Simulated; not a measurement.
**ZrAl3 from LDA upwards**

The starting cell is an entry of the Crystallography Open Database (1992):

```
Zr Al
1.0
    -1.99965    1.99965    8.64150
     1.99965   -1.99965    8.64150
     1.99965    1.99965   -8.64150
Zr Al
2 6
Direct
  0.11886 0.11886 0.00000
  0.88114 0.88114 0.00000
  0.50000 0.00000 0.50000
  0.00000 0.50000 0.50000
  0.75000 0.25000 0.50000
  0.25000 0.75000 0.50000
  0.37498 0.37498 0.00000
  0.62502 0.62502 0.00000
```

Atoms and cell were relaxed at zero pressure with plane-wave PAW DFT (one set of PAW datasets, made under PBE, for all functionals; 420 eV; 7×7×7 Γ-centred mesh, fermi-dirac occupations of width 0.100 eV; no spin polarisation, no spin-orbit coupling, no dispersion correction), keeping the symmetry (I4/mmm, No. 139).

Problem. How do the functionals compare with each other and with the entry?

Solution. The relaxed conventional cells:

```csv
functional,a (Å),c (Å),volume (Å³/atom),formation energy (eV/atom)
LDA,3.954,17.048,16.65,-0.513
PBEsol,3.986,17.176,17.05,-0.500
PBE,4.016,17.324,17.47,-0.487
the entry,3.999,17.283,17.28,–
```

LDA gives the smallest volume and PBE the largest, 4.9 % more, the usual order, since LDA overbinds and PBE's gradient terms loosen the lattice. Against the entry's volume: LDA -3.6 %, PBEsol -1.3 %, PBE +1.1 %; PBE and PBEsol come about as near. The formation energies span 0.03 eV an atom, lowest under LDA.

Caveats: each relaxation keeps the start's symmetry, so a distorted cell may lie lower; computed cells are at 0 K with fixed nuclei, while the entry holds thermal expansion, often some tenths of a per cent in volume and more in soft crystals; formation energies are at zero smearing against the elements' usual phases under the same functional, gases as free molecules, uncorrected.

Timing: 4 timed runs behind this (inputs of 8 atoms) took 11 to 35 s of wall time each, on 2 threads of AMD EPYC 9R45 (Zen 5). Launch command: `dft run input.yaml --threads 2 --pin off --max-ram 5632MiB --backend cpu --events-out ev --progress --plain --runs-dir out`. The hosts were shared, so the times are rough. The program was a development build.
